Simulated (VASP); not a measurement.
Input of a VASP 6.6.1 run:

INCAR

```
PREC = Accurate
ENCUT = 350
EDIFF = 1E-5
ISMEAR = 0
SIGMA = 0.03
LREAL = Auto
LASPH = True
NELM = 120
ALGO = Normal
ISIF = 2
LWAVE = False
LCHARG = False
ISPIN = 2
MAGMOM = 0 0 0 0 0 0 0 0 0 0 0 0.33 0.33 0.33 0 0 0 0 0 0.33 0.33 0.33 0
LORBIT = 11
LMAXMIX = 4
GGA = PS
IBRION = 2
NSW = 40
EDIFFG = -0.03
KPAR = 4
```

File KPOINTS:

```
Automatic mesh
0
Gamma
  3 3 2
```

File POSCAR:

```
W7S16
1.0
    6.3064000000      0.0000000000      0.0000000000
   -3.1532000000      5.4615026064      0.0000000000
    0.0000000000      0.0000000000     12.3230000000
W S
7 16
Direct
    0.1666666667      0.8333333333      0.2500000000
    0.6666666667      0.3333333333      0.2500000000
    0.6666666667      0.8333333333      0.2500000000
    0.3333333333      0.1666666667      0.7500000000
    0.3333333333      0.6666666667      0.7500000000
    0.8333333333      0.1666666667      0.7500000000
    0.8333333333      0.6666666667      0.7500000000
    0.1666666667      0.3333333333      0.6225000000
    0.1666666667      0.8333333333      0.6225000000
    0.6666666667      0.3333333333      0.6225000000
    0.6666666667      0.8333333333      0.6225000000
    0.3333333333      0.1666666667      0.1225000000
    0.3333333333      0.6666666667      0.1225000000
    0.8333333333      0.1666666667      0.1225000000
    0.8333333333      0.6666666667      0.1225000000
    0.1666666667      0.3333333333      0.8775000000
    0.1666666667      0.8333333333      0.8775000000
    0.6666666667      0.3333333333      0.8775000000
    0.6666666667      0.8333333333      0.8775000000
    0.3333333333      0.1666666667      0.3775000000
    0.3333333333      0.6666666667      0.3775000000
    0.8333333333      0.1666666667      0.3775000000
    0.8333333333      0.6666666667      0.3775000000
```

Potentials or basis: VASP PAW PBE potentials, release 64 (W_sv, S).

Command:

```bash
$ cat potpaw_PBE.64/W_sv/POTCAR potpaw_PBE.64/S/POTCAR > POTCAR
$ mpirun -np 4 vasp_std > vasp.out
```

(1) Predict the energy gained by relaxing.

(2) Predict the net moment.

(3) Predict the band gap on the k mesh.

(4) What does it give for the site moments?

Results:

(1) 7.1 meV/atom.

(2) 1.40 μB per cell.

(3) none (metal or under the smearing width).

(4) W +0.11, +0.01, +0.00; S +0.00, +0.09, +0.01 μB.

Caveat: the k mesh is coarse (spacing up to 0.38 Å⁻¹), so the values aren't converged.

Run time: the PBEsol relaxation behind this (23 atoms in its input) took 6.9 min on 4 MPI ranks of Intel Xeon 6975P-C (Granite Rapids). The host was shared, so the time is rough.
